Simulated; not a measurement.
K2H6PbO6: 17O NMR of the central transition

Cell: a Materials Project structure (computed, not necessarily an observed phase), atoms as given.

Space group R-3:H (No. 148); a = 6.7192, c = 13.2493 Å, γ = 120.00°.

| site | Wyckoff | site symmetry | x | y | z |
| --- | --- | --- | --- | --- | --- |
| K | 6c | 3. | 0.0000 | 0.0000 | 0.7144 |
| H | 18f | 1 | 0.6716 | 0.7875 | 0.5308 |
| Pb | 3a | -3. | 0.0000 | 0.0000 | 0.0000 |
| O | 18f | 1 | 0.6385 | 0.8895 | 0.5728 |

One atom of each set is listed; the run and its k-mesh use a cell of 15 atoms with edges of 5.88, 5.88, 5.88 Å.

Method: Kohn–Sham DFT, PBE, plane waves and PAW, with spin–orbit coupling, 420 eV cutoff, Γ-centred 4×4×4 k-points, Fermi–Dirac smearing 0.02 eV.

17O has I = 5/2 and Q = -25.58 mb (Pyykkö 2018); at 14.1 T its Larmor frequency is ν₀ = 81.4 MHz. Only the quadrupole interaction is simulated: positions count from each site's isotropic chemical shift, and J coupling is left out, as are shift anisotropy and dipolar coupling, which fast spinning averages.

Task: What does the 17O spectrum (fast magic-angle spinning) show for each site?

Result: 

| site | first shell | C_Q (MHz) | η | P_Q (MHz) | δ_QIS (ppm) | breadth (kHz) |
| --- | --- | --- | --- | --- | --- | --- |
| O | 1 H at 0.99 Å, 1 Pb at 2.22 Å; also 1 H at 1.92 Å, 3 K at 2.86–3.13 Å | 6.89 | 0.79 | 7.58 | -51.9 | 9.61 |

δ_QIS = −(ν_Q²/30ν₀²)[I(I+1) − 3/4](1 + η²/3) × 10⁶ ppm with ν_Q = 3|C_Q|/[2I(2I−1)]; it falls as 1/B₀² in ppm, and the breadth as 1/B₀ in kHz.

The run behind this (15 atoms in its input) took 44 s (wall time) on one thread of Intel Xeon 6975P-C (Granite Rapids). Command: `dft run input.yaml --threads 1 --pin off --max-ram 2560MiB --backend cpu --events-out ev --progress --plain --runs-dir out`. The host was shared, and the program was a development build.
